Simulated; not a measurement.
**HgS: band structure with PBE**

Crystal: HgS.

```xyz
2
Lattice="0.0000 2.9259 2.9259 2.9259 0.0000 2.9259 2.9259 2.9259 0.0000" Properties=species:S:1:pos:R:3 pbc="T T T"
Hg    0.0000    0.0000    0.0000
S     4.3888    4.3888    4.3888
```

Measurements of this composition are mostly on another form, of space group No. 152.

```
Program                             : unnamed code
Task                                : band structure
Functional                          : PBE
Potentials or basis                 : built-in PAW
Cutoff                              : 420 eV (not typed: the program's choice for these potentials)
k mesh                              : 8 × 8 × 8
Occupations                         : fermi-dirac, width 0.05 eV
Spin                                : no spin polarisation
Path                                : [["G", "X", "W", "K", "G", "L", "U", "W", "L", "K"], ["U", "X"]]
Points for each segment of the path : 14
```

```json
{
  "Pressure": "4.3 GPa",
  "Band gap on the k mesh": "none (metal or under the smearing width)"
}
```

Levels at the corners of the path, in eV from the Fermi level:
```csv
point,band 11,band 12,band 13,band 14,band 15,band 16
Γ,-0.50,-0.06,-0.06,-0.06,5.94,5.94
X,-4.92,-2.39,-2.39,3.18,3.37,8.45
W,-5.21,-2.88,-2.38,3.77,5.24,6.70
K,-5.16,-2.93,-1.95,3.28,4.65,8.06
Γ,-0.50,-0.06,-0.06,-0.06,5.94,5.94
L,-5.57,-1.04,-1.04,1.55,6.68,6.68
U,-5.16,-2.93,-1.95,3.28,4.65,8.06
W,-5.21,-2.88,-2.38,3.77,5.24,6.70
L,-5.57,-1.04,-1.04,1.55,6.68,6.68
K,-5.16,-2.93,-1.95,3.28,4.65,8.06
U,-5.16,-2.93,-1.95,3.28,4.65,8.06
X,-4.92,-2.39,-2.39,3.18,3.37,8.45
```

Run time: 4.2 s on 2 threads of Arm Neoverse V1 (shared host), peak memory 0.32 GiB.

Caveat: spin-orbit coupling is left out, which moves the levels of the heavy elements.
